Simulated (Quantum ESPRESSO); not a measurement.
A calculation with Quantum ESPRESSO 7.5 of SiO2 (native input, structure typed inline):

The input pw.in:

```
&CONTROL
  calculation = 'scf'
  prefix = 'pwscf'
  outdir = './tmp'
  pseudo_dir = './pseudo'
  tprnfor = .true.
  tstress = .true.
  disk_io = 'nowf'
/
&SYSTEM
  ibrav = 0
  nat = 9
  ntyp = 2
  ecutwfc = 55
  ecutrho = 440
  nbnd = 33
  occupations = 'smearing'
  smearing = 'fd'
  degauss = 0.00367493
/
&ELECTRONS
  conv_thr = 1.8d-09
  electron_maxstep = 120
  mixing_beta = 0.5
/
ATOMIC_SPECIES
Si    28.0850 Si.pbe-n-rrkjus_psl.1.0.0.UPF
O     15.9990 O.pbe-n-kjpaw_psl.0.1.UPF
CELL_PARAMETERS angstrom
   4.9165578074    0.0000000000    0.0000000000
  -2.4582789037    4.2578639604    0.0000000000
   0.0000000000    0.0000000000    5.4316252501
ATOMIC_POSITIONS crystal
Si     0.4687982300    0.0000000000    0.6666666667
Si     0.5312017700    0.5312017700    0.0000000000
Si     0.0000000000    0.4687982300    0.3333333333
O      0.7314397900    0.1445383600    0.4521804000
O      0.8554616400    0.5869014300    0.1188470667
O      0.4130985700    0.2685602100    0.7855137333
O      0.2685602100    0.4130985700    0.2144862667
O      0.5869014300    0.8554616400    0.8811529333
O      0.1445383600    0.7314397900    0.5478196000
K_POINTS automatic
6 6 5 0 0 0
```

Potentials or basis: SSSP 1.3 efficiency PBE.

Run with:

```sh
$ OMP_NUM_THREADS=1 pw.x -in pw.in > pw.out
```

The cell comes from a database or a generator and needn't be the stable form of this composition.

Q: Write the same calculation in another form: ASE script, structure from a P1 CIF.

A: As run:

run.py

```python
import numpy as np
from ase.calculators.espresso import Espresso, EspressoProfile
from ase.io import read

atoms = read('SiO2.cif')

input_data = {
    'control': {'calculation': 'scf', 'prefix': 'pwscf', 'outdir': './tmp', 'tprnfor': True, 'tstress': True, 'disk_io': 'nowf'},
    'system': {'ecutwfc': 55.0, 'ecutrho': 440.0, 'nbnd': 33, 'occupations': 'smearing', 'smearing': 'fd', 'degauss': 0.00367493},
    'electrons': {'conv_thr': 1.8e-09, 'electron_maxstep': 120, 'mixing_beta': 0.5},
}
pseudopotentials = {'Si': 'Si.pbe-n-rrkjus_psl.1.0.0.UPF', 'O': 'O.pbe-n-kjpaw_psl.0.1.UPF'}
profile = EspressoProfile(command='pw.x', pseudo_dir='pseudo')
dft = Espresso(profile=profile, input_data=input_data, pseudopotentials=pseudopotentials, kpts=(6, 6, 5), koffset=(0, 0, 0))
atoms.calc = dft

print(f'energy {atoms.get_potential_energy():.8f} eV')
print('forces (eV/A)')
print(np.round(atoms.get_forces(), 6))
print('stress (eV/A^3, Voigt)')
print(np.round(atoms.get_stress(), 8))
print(f'Fermi level {dft.get_fermi_level():.4f} eV')
```

Contents of SiO2.cif:

```cif
data_SiO2
_cell_length_a 4.91655781
_cell_length_b 4.91655781
_cell_length_c 5.43162525
_cell_angle_alpha 90.00000000
_cell_angle_beta 90.00000000
_cell_angle_gamma 120.00000000
_space_group_name_H-M_alt 'P1'
_space_group_name_Hall 'P 1'
_space_group_IT_number 1
loop_
_space_group_symop_operation_xyz
'x,y,z'
loop_
_atom_site_label
_atom_site_type_symbol
_atom_site_symmetry_multiplicity
_atom_site_Wyckoff_symbol
_atom_site_fract_x
_atom_site_fract_y
_atom_site_fract_z
_atom_site_occupancy
Si1 Si 1 a 0.4687982300 0.0000000000 0.6666666667 1
Si2 Si 1 a 0.5312017700 0.5312017700 0.0000000000 1
Si3 Si 1 a 0.0000000000 0.4687982300 0.3333333333 1
O1 O 1 a 0.7314397900 0.1445383600 0.4521804000 1
O2 O 1 a 0.8554616400 0.5869014300 0.1188470667 1
O3 O 1 a 0.4130985700 0.2685602100 0.7855137333 1
O4 O 1 a 0.2685602100 0.4130985700 0.2144862667 1
O5 O 1 a 0.5869014300 0.8554616400 0.8811529333 1
O6 O 1 a 0.1445383600 0.7314397900 0.5478196000 1
```

Potentials or basis: SSSP 1.3 efficiency PBE.

The run is started by

```bash
$ OMP_NUM_THREADS=1 python run.py
```

Both were run:

|  | native input, structure typed inline | ASE script, structure from a P1 CIF |
| --- | --- | --- |
| Pressure | 6.0 GPa | 6.0 GPa |
| Largest force | 0.313 eV/Å | 0.313 eV/Å |
| Band gap on the k mesh | 5.95 eV, indirect (least direct gap 6.26 eV) | 5.95 eV, indirect (least direct gap 6.26 eV) |

Keys that steer only the numerical path or the files written may differ.

Caveat: an odd mesh through Γ misses points on the zone boundary, where band edges often lie.

Time and hardware: two timed runs behind this (PBE single point; inputs of 9 atoms) took 2.3 min of wall time each, on one thread of Arm Neoverse V1. The hosts were shared with other jobs, which can slow a run.
